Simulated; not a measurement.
**LaTe: one input, then a changed one**

The cell is COD entry 1537884, as deposited and not checked against the literature; nothing was relaxed. The listed cell was then made from it by scaling, straining or moving an atom.

First run: DFT, PBE, all-electron PAW with datasets made for the crystal, scalar-relativistic.

Command: `dft run input.yaml --threads 1 --pin off --max-ram 2048MiB --backend cpu --events-out ev --progress --plain --runs-dir out` The run took 42 s on 1 thread of Arm Neoverse V1, with other jobs on the host, peak memory 0.91 GiB.

```yaml
crystal:
  lattice:
    - [0.0240825, 3.211, 3.211]
    - [3.211, 0.0240825, 3.211]
    - [3.2350825, 3.2350825, 0.0]
  atoms:
    - { symbol: La, position: [0.0, 0.0, 0.0] }
    - { symbol: Te, position: [0.5, 0.5, 0.5] }
kpoints:
  mp_grid: { grid: [10, 10, 10] }
scf:
  occupations: { method: fermi_dirac, width: 0.08 }
hamiltonian:
  xc: pbe
  pseudopotentials: { kind: all_electron, datasets: crystal }
output:
  forces: true
  stress: true
  eigenvalues: true
  efg: { contact_densities: true }
```

Result: converged; pressure 1.85 GPa; 10 SCF iterations.

No spin–orbit coupling, which matters for the heavy atoms here.

The input is then changed:

```diff
@@ -8,7 +8,7 @@
     - { symbol: Te, position: [0.5, 0.5, 0.5] }
 kpoints:
-  mp_grid: { grid: [10, 10, 10] }
+  mp_grid: { grid: [7, 7, 7] }
 scf:
-  occupations: { method: fermi_dirac, width: 0.08 }
+  occupations: { method: tetrahedron }
 hamiltonian:
   xc: pbe
```

Problem. What does the second run give?

Solution. It converged; energy at zero smearing -1.6 meV/atom from the first run; pressure 1.80 GPa; 9 SCF iterations.
